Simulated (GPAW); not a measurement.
The system is WC (Qusongite).

```
CELL_PARAMETERS angstrom
2.90650 0.00000 0.00000
-1.45325 2.51710 0.00000
0.00000 0.00000 2.83660
ATOMIC_POSITIONS crystal
W 0.00000 0.00000 0.00000
C 0.66667 0.33333 0.50000
```

| Quantity | Value |
| --- | --- |
| Program | GPAW 26.7.0 |
| Task | relaxation of cell and atoms |
| Functional | PBEsol |
| Dispersion | D3 |
| Potentials or basis | PAW data sets generated in the run's folder for this functional |
| Cutoff | 800 eV |
| Basis | pw |
| k mesh | 9 × 9 × 8 |
| Occupations | fermi-dirac, width 0.05 eV |
| Spin | no spin polarisation |

At the start: pressure -7.7 GPa; volume 10.38 Å³/atom.

**Question.** Where does the relaxation end?

**Answer.** Over 5 steps the energy falls by 4.6 meV/atom and the volume is 10.18 Å³/atom (-1.9 %); space group P-6m2 (No. 187, to 0.05 Å).

The path:
```csv
step,energy change (eV),largest force (eV/Å),pressure (GPa),volume (Å³)
1,0.0000,0.0000,-7.69,20.75
2,-0.0074,0.0000,-3.51,20.53
3,-0.0092,0.0000,0.07,20.35
4,-0.0092,0.0000,0.02,20.35
5,-0.0092,0.0000,-0.01,20.35
```

Final structure:
```yaml
crystal:
  lattice:
    - [2.88639, 0.00000, 0.00000]
    - [-1.44319, 2.49968, 0.00000]
    - [0.00000, 0.00000, 2.82096]
  atoms:
    - { symbol: W, position: [0.00000, 0.00000, 0.00000] }
    - { symbol: C, position: [0.66667, 0.33333, 0.50000] }
```

Caveat: the real-space grid changes only in steps as the cell moves; pairwise dispersion overbinds metals, which lowers pressure and volume.

The PBEsol+D3 cell relaxation behind this (2 atoms in its input) took 63 s on one thread of Arm Neoverse V2. The host was shared with other jobs.
